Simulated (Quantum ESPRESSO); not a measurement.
## TiW: zone-centre phonons under several settings

```
W Ti
1.0
     1.59373   -2.25463    0.00000
     1.59373    2.25463    0.00000
     0.00000    0.00000    4.46812
W Ti
1 1
Direct
  0.50000 0.50000 0.50000
  0.00000 0.00000 0.00000
```

The cell comes from a database or a generator and needn't be the stable form of this composition.

All runs used Quantum ESPRESSO 7.5; potentials GBRV 1.5 PBEsol; k mesh 7 × 7 × 4; no spin polarisation; cutoff 762 eV; occupations cold, width 0.2 eV.

```csv
level,geometry,volume (Å³/atom),pressure (GPa),lowest optical mode without the field (cm⁻¹),highest optical mode without the field (cm⁻¹)
PBEsol,relaxed at 0 GPa,15.60,0.0,148,256
PBEsol,relaxed at 5 GPa,15.24,5.0,153,271
PBEsol,relaxed at 10 GPa,?,10.0,?,?
PBEsol,relaxed at 20 GPa,14.38,20.0,165,308
PBEsol,relaxed at 40 GPa,13.50,40.1,178,349
```

**Question.** What stands in the row left open?

**Answer.** Volume 14.93 Å³/atom; lowest optical mode without the field 157 cm⁻¹; highest optical mode without the field 284 cm⁻¹.

Caveats: the mesh is thin for the phonons of a metal; the cell is more than 3 GPa from zero pressure, which shifts response properties (some runs); the volume moved by over 15 % at a fixed basis, so the end points are rough (some runs).

For the row left open. Caveat: the k mesh is coarse; the mesh is thin for the phonons of a metal; the cell is more than 3 GPa from zero pressure, which shifts response properties.

Cost: 5 timed runs behind this (PBEsol phonon) took 12 min of wall time each, on one thread of Arm Neoverse V1. The hosts were shared with other jobs, which can slow a run.
